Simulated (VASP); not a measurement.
Crystal: BaO2.

```xyz
3
Lattice="-1.9008 1.9008 3.3893 1.9008 -1.9008 3.3893 1.9008 1.9008 -3.3893" Properties=species:S:1:pos:R:3 pbc="T T T"
Ba    0.0000    0.0000    0.0000
O     0.0000    0.0000    4.1302
O     0.0000    0.0000    2.6484
```

```yaml
Program: VASP 6.6.1
Task: relaxation of cell and atoms
Functional: RPBE
Potentials_or_basis: VASP PAW PBE potentials, release 64 (Ba_sv, O)
Cutoff: 600 eV
k_mesh: 10 × 10 × 10
Occupations: fermi-dirac, width 0.05 eV
Spin: no spin polarisation
```

At the start: pressure 8.4 GPa; volume 16.33 Å³/atom.

How do energy, volume and symmetry change on relaxing?

Over 10 steps the energy falls by 44.0 meV/atom and the volume is 18.28 Å³/atom (+12.0 %); space group I4/mmm (No. 139, to 0.05 Å).

The path:
```tsv
step	energy change (eV)	largest force (eV/Å)	pressure (GPa)	volume (Å³)
1	0.0000	0.4259	8.40	48.98
2	-0.0633	1.4630	-2.37	55.30
3	-0.0984	0.8669	1.08	52.74
4	-0.1234	0.3256	-0.22	55.09
5	-0.1276	0.0259	0.07	54.45
6	-0.1295	0.0518	-0.10	54.61
7	-0.1313	0.1229	-0.43	55.04
8	-0.1317	0.0864	-0.03	54.92
9	-0.1318	0.0184	-0.19	54.96
10	-0.1319	0.0077	-0.07	54.85
```

Final structure:
```
Ba O
1.0
    -1.95417    1.95417    3.59060
     1.95417   -1.95417    3.59060
     1.95417    1.95417   -3.59060
Ba O
1 2
Direct
  0.00000 0.00000 0.00000
  0.60570 0.60570 0.00000
  0.39430 0.39430 0.00000
```

Caveat: the PAW data sets were made with another functional, which shifts forces and pressure a little; the volume moved by +12 % from the deposited cell, more than functionals usually miss.

Timing: the RPBE cell relaxation behind this (3 atoms in its input) needed 7.2 min (wall time) on one MPI rank of Intel Xeon 6975P-C (Granite Rapids). The command was `mpirun -np 1 vasp_std > vasp.out`. The host was shared with other jobs.
